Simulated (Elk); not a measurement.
Crystal: TbO2.

```
CELL_PARAMETERS angstrom
0.00000 2.61000 2.61000
2.61000 0.00000 2.61000
2.61000 2.61000 0.00000
ATOMIC_POSITIONS crystal
Tb 0.00000 0.00000 0.00000
O 0.75000 0.75000 0.75000
O 0.25000 0.25000 0.25000
```

Base run:

```yaml
Program: Elk 11.2.3 (patched build)
Functional: PBEsol
Potentials_or_basis: APW+lo
rgkmax: 8
k_mesh: 9 × 9 × 9
Occupations: fermi-dirac, width 0.05 eV
Spin: collinear spin, ferromagnetic start
Seed_fields_in_the_spheres: "[6.0, 0.0, 0.0] a.u."
```

Its results: band gap on the k mesh 0.27 eV, indirect (least direct gap 0.33 eV); net moment 6.99 μB per cell; site moments Tb +6.30; O +0.29 μB.

The run is repeated on the same cell with these changes: k mesh from 9 × 9 × 9 to 7 × 7 × 7; spin from collinear spin, ferromagnetic start to collinear spin, ferromagnetic start, spin-orbit coupling. What comes out?

Band gap on the k mesh 0.15 eV, indirect (least direct gap 0.16 eV); net moment 6.89 μB per cell; site moments Tb +6.23; O +0.28 μB.

Several settings changed at once, so the effect can't be laid on one alone.

Caveats: no other magnetic states were tried; the magnetic or orbital state may not be the lowest; without U or exact exchange the f levels are misplaced, which can close gaps and shift moments and volumes; spin-orbit coupling is left out, which moves the levels of the heavy elements (some runs); spin-orbit coupling enters by a second variation, which tends to give splittings of heavy p shells too low and no reliable volumes (some runs).

A k mesh can miss the band edges.

Wall times with 3 atoms in the input: PBEsol band structure, 2.3 min; PBEsol band structure with spin-orbit coupling, 4 min. They ran on 4 threads of Arm Neoverse V2. Launch command: `OMP_NUM_THREADS=4 elk`. This isn't a like-for-like benchmark. The hosts were shared, so the times are rough.
